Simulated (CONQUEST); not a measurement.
# Cu3Sn (Pmmn) in CONQUEST: reference runs

Aim: a first look at Cu3Sn with PBE, on the cell as given and on a disturbed one.

All numbers are computed with CONQUEST 1.3; they aren't measurements. Logs are shortened: lines on timing, memory, paths and dates and some standing lists are left out, and cuts for length are marked.

### Step 1. The structure

Symmetry: Pmmn, No. 59, orthorhombic system. Conventional cell: a = 4.320 Å, b = 5.490 Å, c = 4.740 Å, α = 90.00°, β = 90.00°, γ = 90.00°. Around Sn (site symmetry mm2) lie 12 Cu at 2.68 to 2.75 Å. Cu (site symmetry m) has 8 Cu at 2.68 to 2.75 Å and 4 Sn at 2.68 to 2.74 Å as nearest neighbours. Around Cu (site symmetry mm2) lie 8 Cu at 2.68 to 2.74 Å and 4 Sn at 2.68 to 2.75 Å.

### Step 2. Single point, PBE

Contents of Conquest_input:

```
IO.Title Cu3Sn
IO.Coordinates coords.dat
IO.FractionalAtomicCoords T
IO.Iprint 2
IO.Iprint_init 1
General.NumberOfSpecies 2
General.PseudopotentialType hamann
AtomMove.TypeOfRun static
AtomMove.FullStress T
Grid.GridCutoff 150
DM.SolutionMethod diagon
Diag.MPMesh T
Diag.GammaCentred T
Diag.MPMeshX 6
Diag.MPMeshY 6
Diag.MPMeshZ 5
Diag.kT 0.00183747
minE.SCTolerance 1e-6
SC.MaxIters 100
IO.AtomChargeOutput T
IO.DumpChargeDensity T
IO.DumpESPot T
%block ChemicalSpeciesLabel
1 118.710 Sn
2 63.550 Cu
%endblock
```

Contents of coords.dat:

```
    8.1636168584     0.0000000000     0.0000000000
    0.0000000000     8.9573018307     0.0000000000
    0.0000000000     0.0000000000    10.3745964242
8
  0.5000000000   0.3330000000   0.5000000000 1 T T T
  0.0000000000   0.6670000000   0.0000000000 1 T T T
  0.5000000000   0.8330000000   0.7500000000 2 T T T
  0.5000000000   0.8330000000   0.2500000000 2 T T T
  0.0000000000   0.1670000000   0.2500000000 2 T T T
  0.0000000000   0.1670000000   0.7500000000 2 T T T
  0.0000000000   0.6670000000   0.5000000000 2 T T T
  0.5000000000   0.3330000000   0.0000000000 2 T T T
```

Potentials or basis: PseudoDojo NC PBE, DZP, grid cutoff 150 Ha.

Launch:

```console
> OMP_NUM_THREADS=1 Conquest
```

Output:

```text
Simulation cell dimensions:     8.1636 a0 x     8.9573 a0 x    10.3746 a0

      Atomic coordinates (a0)
         Atom         X         Y         Z  Species
            1    4.0818    2.9828    5.1873        1
            2    0.0000    5.9745    0.0000        1
            3    4.0818    7.4614    7.7809        2
            4    4.0818    7.4614    2.5936        2
            5    0.0000    1.4959    2.5936        2
            6    0.0000    1.4959    7.7809        2
            7    0.0000    5.9745    5.1873        2
            8    4.0818    2.9828    0.0000        2

         Monkhorst-Pack mesh:   6 x   6 x   5 gamma-centred
        This calculation includes non-local pseudopotentials,
         with a maximum core radius of      7.58370955

    Job title: Cu3Sn
    Job to be run: static calculation

[... 5 lines left out ...]
      Using Fermi-Dirac smearing

    Integration grid size:     48 x   60 x   60

    Integration grid spacing:  0.170 a0 x 0.149 a0 x 0.173 a0

    Number of species:  2
    --------------------------------------------------------
    |   #  mass (au)  Charge (e)  SF Rad (a0)  NSF  Label  |
    --------------------------------------------------------
    |   1    118.710      14.000        7.781   18  Sn     |
    |   2     63.550      19.000        7.435   19  Cu     |
    --------------------------------------------------------
          SCF tolerance:                 0.00000100
          SCF iterations:               100

    The functional used will be GGA PBE96

           radial cut-off to be used is taken to be max PAO cut-off radius for this species:    7.583710

           greatest ang. mom. for making density from PAOs:  2

           radial cut-off to be used is taken to be max PAO cut-off radius for this species:    7.116190

           greatest ang. mom. for making density from PAOs:  2
    Minimum blocs/proc is     2700. Maximum blocs/proc is     2700
    set_atom_dens: In set_atomic_density, electrons :     142.000000000000
 matrix_size & matrix_size_padH =          150         150

    Screened ion int: energy:   -1100.411645188396 Ha

    new_SC_potl: Starting.  Tolerance:  0.10000E-05

    PulayMixSC: Starting Pulay mixing, A_up =  0.500 A_dn =  0.500
    PulayMixSC: Spin non-polarised calculation.
          Harris-Foulkes Energy            :     -1295.414615847546429 Ha
          GroundState Energy (E-(1/2)TS)   :     -1295.414952226683681 Ha
          Free Energy (E-TS)               :     -1295.415288605820706 Ha
          DFT Total Energy                 :     -1294.580890991069282 Ha
          Total number of electrons        :       141.999999999999005
    PulayMixSC: Pulay iteration     1 residual:              0.35057E-02
          Harris-Foulkes Energy            :     -1295.302471454472879 Ha
          GroundState Energy (E-(1/2)TS)   :     -1295.302705653468820 Ha
          Free Energy (E-TS)               :     -1295.302939852464533 Ha
          DFT Total Energy                 :     -1294.945527152020077 Ha
          Total number of electrons        :       142.000046272959992
    PulayMixSC: Pulay iteration     2 residual:              0.20829E-02
          Harris-Foulkes Energy            :     -1295.178941196968253 Ha
          GroundState Energy (E-(1/2)TS)   :     -1295.179210654943290 Ha
          Free Energy (E-TS)               :     -1295.179480112918327 Ha
          DFT Total Energy                 :     -1295.176724548286074 Ha
          Total number of electrons        :       142.000065760380181
    PulayMixSC: Pulay iteration     3 residual:              0.21454E-03
          Harris-Foulkes Energy            :     -1295.178266476749968 Ha
          GroundState Energy (E-(1/2)TS)   :     -1295.178534831582283 Ha
          Free Energy (E-TS)               :     -1295.178803186414825 Ha
          DFT Total Energy                 :     -1295.177716315419730 Ha
          Total number of electrons        :       142.000087105358773
    PulayMixSC: Pulay iteration     4 residual:              0.80095E-04
          Harris-Foulkes Energy            :     -1295.178222738081331 Ha
          GroundState Energy (E-(1/2)TS)   :     -1295.178493065746579 Ha
          Free Energy (E-TS)               :     -1295.178763393411600 Ha
          DFT Total Energy                 :     -1295.177742940494682 Ha
          Total number of electrons        :       142.000094602674011
    PulayMixSC: Pulay iteration     5 residual:              0.71113E-04
          Harris-Foulkes Energy            :     -1295.178122950128000 Ha
          GroundState Energy (E-(1/2)TS)   :     -1295.178393173164295 Ha
          Free Energy (E-TS)               :     -1295.178663396200591 Ha
          DFT Total Energy                 :     -1295.178111315338356 Ha
          Total number of electrons        :       142.000099985874812
    PulayMixSC: Pulay iteration     6 residual:              0.94269E-05
          Harris-Foulkes Energy            :     -1295.178120390338790 Ha
          GroundState Energy (E-(1/2)TS)   :     -1295.178390182264366 Ha
          Free Energy (E-TS)               :     -1295.178659974190168 Ha
          DFT Total Energy                 :     -1295.178119880889881 Ha
          Total number of electrons        :       142.000100531101253
    PulayMixSC: Pulay iteration     7 residual:              0.28284E-05
          Harris-Foulkes Energy            :     -1295.178119927336411 Ha
          GroundState Energy (E-(1/2)TS)   :     -1295.178389751331679 Ha
          Free Energy (E-TS)               :     -1295.178659575326719 Ha
          DFT Total Energy                 :     -1295.178119891960705 Ha
          Total number of electrons        :       142.000100253397505
    PulayMixSC: Pulay iteration     8 residual:              0.68056E-06
    PulayMixSC: Reached SCF tolerance of  0.68056E-06 after      8 iterations
      | Number of electrons      =       142.000100
      |* band energy as 2Tr[K.H] =      -192.574807262309974 Ha
      |  screened ion-ion energy =     -1100.411645188395596 Ha
      |  Ha correction           =        11.962538759184469 Ha
      |  XC correction           =       -14.154199988856961 Ha
      | GS Energy as E-(1/2)TS   =     -1295.178389751331679 Ha
      | Free Energy as E-TS      =     -1295.178659575326719 Ha
      |* Harris-Foulkes energy   =     -1295.178119927336411 Ha
      |* DFT total energy        =     -1295.178119891960705 Ha
      |  estimated accuracy      =        -0.000000035375706 Ha

    force: Forces on atoms (Ha/a0)
    force:  Atom   X              Y              Z
    force:     1  -0.0000000000  -0.0062082523  -0.0000000000
    force:     2  -0.0000000000   0.0062082523  -0.0000000000
    force:     3  -0.0000000000   0.0075165453  -0.0010582061
    force:     4  -0.0000000000   0.0075165453   0.0010582061
    force:     5   0.0000000000  -0.0075165453  -0.0010582061
    force:     6   0.0000000000  -0.0075165453   0.0010582061
    force:     7   0.0000000000   0.0114952575   0.0000000000
    force:     8   0.0000000000  -0.0114952575   0.0000000000

    force: Maximum force :        0.01149526(Ha/a0) on atom         8 in y direction
    force: Force Residual:        0.00845458 Ha/a0
    force: Total stress:         -6.37361918     0.00000000     0.00000000 GPa
                            -0.00000000    -5.45167857     0.00000000
                             0.00000000     0.00000000    -6.08286121
    force: Average pressure:      5.96938632 GPa

    force: Finished force
    get_E_and_F: Change in energy during last step of electronic optimisation:  0.46300E-06

    BIBLIOGRAPHY: Please consider citing the following references in the conquest.bib file

    CONQUEST:         Bowler2002pt, Miyazaki2004, Nakata2020
    Basis:            Bowler2019
    DM:               Bowler:2006xr
    Pseudopotentials: Hamann2013, Bowler2019
    XC functional:    Perdew1996
```

It took 4.6 min on 1 thread of AMD EPYC 7B13 (Zen 3), shared host; peak memory 2.3 GiB.

What came out:

```yaml
Free_energy: -35243.6068 eV
Pressure: 6.0 GPa
Largest_force: 0.591 eV/Å
Band_gap_on_the_k_mesh: none (metal or under the smearing width)
Mulliken_charges: Sn +0.92; Cu -0.32, -0.27 e
```

Forces on the atoms (eV/Å):
```
Sn   0.000 -0.319  0.000
Sn   0.000  0.319  0.000
Cu   0.000  0.387 -0.054
Cu   0.000  0.387  0.054
Cu   0.000 -0.387 -0.054
Cu   0.000 -0.387  0.054
Cu   0.000  0.591  0.000
Cu   0.000 -0.591  0.000
```

Caveat: Mulliken charges move with the basis; the basis of atomic orbitals isn't converged, which shifts pressures, moduli and gaps.

### Step 3. Single point, PBE (atoms moved at random, drawn with an rms of 0.05 Å)

Changes to Conquest_input since step 2:

```diff
@@ -20,4 +20,2 @@
 IO.AtomChargeOutput T
-IO.DumpChargeDensity T
-IO.DumpESPot T
 %block ChemicalSpeciesLabel
```

Contents of coords.dat:

```
    8.1636168584     0.0000000000     0.0000000000
    0.0000000000     8.9573018307     0.0000000000
    0.0000000000     0.0000000000    10.3745964242
8
  0.4940570000   0.3348740000   0.4960000000 1 T T T
  0.0076280000   0.6666950000   0.0153530000 1 T T T
  0.4922610000   0.8415710000   0.7436740000 2 T T T
  0.4981420000   0.8342560000   0.2518650000 2 T T T
  0.0057440000   0.1697590000   0.2440020000 2 T T T
  0.9967000000   0.1629390000   0.7398320000 2 T T T
  0.0091900000   0.6671040000   0.4991380000 2 T T T
  0.5082690000   0.3375890000   0.9994910000 2 T T T
```

Potentials or basis: PseudoDojo NC PBE, DZP, grid cutoff 150 Ha.

Launch:

```console
> OMP_NUM_THREADS=1 Conquest
```

Output:

```text
Simulation cell dimensions:     8.1636 a0 x     8.9573 a0 x    10.3746 a0

      Atomic coordinates (a0)
         Atom         X         Y         Z  Species
            1    4.0333    2.9996    5.1458        1
            2    0.0623    5.9718    0.1593        1
            3    4.0186    7.5382    7.7153        2
            4    4.0666    7.4727    2.6130        2
            5    0.0469    1.5206    2.5314        2
            6    8.1367    1.4595    7.6755        2
            7    0.0750    5.9755    5.1784        2
            8    4.1493    3.0239   10.3693        2

         Monkhorst-Pack mesh:   6 x   6 x   5 gamma-centred
        This calculation includes non-local pseudopotentials,
         with a maximum core radius of      7.58370955

    Job title: Cu3Sn
    Job to be run: static calculation

[... 5 lines left out ...]
      Using Fermi-Dirac smearing

    Integration grid size:     48 x   60 x   60

    Integration grid spacing:  0.170 a0 x 0.149 a0 x 0.173 a0
[... 91 lines left out ...]
      | Number of electrons      =       142.000111
      |* band energy as 2Tr[K.H] =      -192.597601786121402 Ha
      |  screened ion-ion energy =     -1100.378398895349392 Ha
      |  Ha correction           =        11.953555391526116 Ha
      |  XC correction           =       -14.152542868696260 Ha
      | GS Energy as E-(1/2)TS   =     -1295.175277488770234 Ha
      | Free Energy as E-TS      =     -1295.175548208218970 Ha
      |* Harris-Foulkes energy   =     -1295.175006769321726 Ha
      |* DFT total energy        =     -1295.175006762918201 Ha
      |  estimated accuracy      =        -0.000000006403525 Ha

    force: Forces on atoms (Ha/a0)
    force:  Atom   X              Y              Z
    force:     1   0.0095383518  -0.0047168029   0.0046101203
    force:     2  -0.0069204283   0.0075998232  -0.0197283069
    force:     3   0.0050161630   0.0020993480   0.0033861414
    force:     4   0.0055278657   0.0091888576   0.0011826405
    force:     5  -0.0040543861  -0.0090671981   0.0002232121
    force:     6  -0.0019598582  -0.0050237054   0.0056794763
    force:     7  -0.0073892349   0.0121511412   0.0073998322
    force:     8   0.0000007721  -0.0126555342  -0.0031050034

    force: Maximum force :        0.01972831(Ha/a0) on atom         2 in z direction
    force: Force Residual:        0.01310350 Ha/a0
    force: Total stress:         -7.12673136    -0.05376690    -0.21499699 GPa
                            -0.05376690    -6.11823397     0.04980572
                            -0.21499699     0.04980572    -6.61220887
    force: Average pressure:      6.61905807 GPa

    force: Finished force
    get_E_and_F: Change in energy during last step of electronic optimisation: -0.79281E-07

    BIBLIOGRAPHY: Please consider citing the following references in the conquest.bib file

    CONQUEST:         Bowler2002pt, Miyazaki2004, Nakata2020
    Basis:            Bowler2019
    DM:               Bowler:2006xr
    Pseudopotentials: Hamann2013, Bowler2019
    XC functional:    Perdew1996
```

It took 5.4 min on 1 thread of AMD EPYC 7B13 (Zen 3), shared host; peak memory 2.3 GiB.

Results:

```
Free energy            : -35243.5221 eV
Pressure               : 6.6 GPa
Largest force          : 1.144 eV/Å
Band gap on the k mesh : none (metal or under the smearing width)
Mulliken charges       : Sn +0.92, +0.91; Cu -0.30, -0.34, -0.27, -0.28 e
```

Forces on the atoms (eV/Å):
```
Sn   0.490 -0.243  0.237
Sn  -0.356  0.391 -1.014
Cu   0.258  0.108  0.174
Cu   0.284  0.473  0.061
Cu  -0.208 -0.466  0.011
Cu  -0.101 -0.258  0.292
Cu  -0.380  0.625  0.381
Cu   0.000 -0.651 -0.160
```

Stress tensor (GPa, compression positive):
```
 7.13  0.05  0.21
 0.05  6.12 -0.05
 0.21 -0.05  6.61
```

Caveat: Mulliken charges move with the basis; the basis of atomic orbitals isn't converged, which shifts pressures, moduli and gaps.
